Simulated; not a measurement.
LiVO₂

The computed numbers are results of PBE+U (U_eff = 3.2 eV on V 3d), scalar-relativistic (collinear spin) in a plane-wave PAW code at 420 eV, 10×10×5 k-mesh, Gaussian smearing of 0.05 eV. The datasets are the program's generated set soft_2.

```cif
data_structure
_symmetry_space_group_name_H-M 'P 1'
_symmetry_Int_Tables_number 1
_cell_length_a 5.2071
_cell_length_b 9.9152
_cell_length_c 10.3461
_cell_angle_alpha 16.595
_cell_angle_beta 33.303
_cell_angle_gamma 29.296
_cell_volume 74.65
loop_
_atom_site_label
_atom_site_type_symbol
_atom_site_fract_x
_atom_site_fract_y
_atom_site_fract_z
_atom_site_occupancy
Li1 Li 0.00000 0.00000 0.00000 1
V1 V 0.50000 0.50000 0.00000 1
O1 O 0.25120 0.23921 0.00000 1
O2 O 0.74880 0.76079 0.00000 1
Li2 Li 0.00000 0.00000 0.50000 1
V2 V 0.50000 0.50000 0.50000 1
O3 O 0.25120 0.23921 0.50000 1
O4 O 0.74880 0.76079 0.50000 1
```

The chain of runs began from a cell as deposited in COD, expanded in volume.

Magnetic state: antiferromagnetic, site spin moments V 1.52, -1.52 μB.

The geometry was relaxed with PBE+U and stays fixed; the gap of the first row includes a band path, the others are on their meshes. A negative pressure means that the level wants a smaller cell.

```csv
level,k-mesh,gap (eV),P (GPa),largest spin moment (μB)
PBE+U (U_eff = 3.2 eV on V 3d),10×10×5,1.70,0.0,1.52
PBE+U (U_eff = 5 eV on V 3d),10×10×5,2.72,2.4,1.55
```

Question: What do the gap, the largest spin moment and the pressure become under PBE+U (U_eff = 2 eV on V 3d) (10×10×5)?

Answer: Gap 1.02 eV, pressure -2.0 GPa, largest spin moment 1.48 μB.

Question: Give the gap, the largest spin moment and the pressure for PBE+U (U_eff = 3 eV on V 3d) (10×10×5).

Answer: Gap 1.59 eV, pressure -0.3 GPa, largest spin moment 1.51 μB.

**Reading the ladder.**

To first order a pressure P at this geometry moves the equilibrium volume by ΔV/V ≈ P/B0, with B0 = 115 GPa from PBE+U's equation of state: PBE+U (U_eff = 5 eV on V 3d) 2.39/115.4 = +2.1 %, about 9.5 Å³/atom; PBE+U (U_eff = 2 eV on V 3d) −1.97/115.4 = −1.7 %, about 9.2 Å³/atom (from 9.33). These are estimates, not relaxations.

From U = 2 to 5 eV on V the pressure goes from -2.0 to 2.4 GPa, the gap on the mesh from 1.02 eV to 2.72 eV, and the largest spin moment goes from 1.48 to 1.55 μB. A larger U localises the open shell and takes it out of the bonding, so the cell wants to grow. The gap grows by 0.57 eV for each eV of U.

Open d and f shells can converge to several self-consistent states; this is the one that the run reached.

Pressures are a third of the stress tensor's trace.

Time and hardware: 11 of the runs behind this (inputs of 8 atoms) took 14 s to 2.6 min of wall time each (median 99 s), on 4 threads of Arm Neoverse V2. Of these: PBE+U single point (3 runs), 14 to 25 s each; PBE+U fixed-volume relaxation (7 runs), 63 s to 2.6 min each. Launch command: `dft run input.yaml --threads 4 --pin off --max-ram 7168MiB --backend cpu --events-out ev --progress --plain --runs-dir out`. Each time covers all that its run computed. The hosts were shared, and the program was a development build.
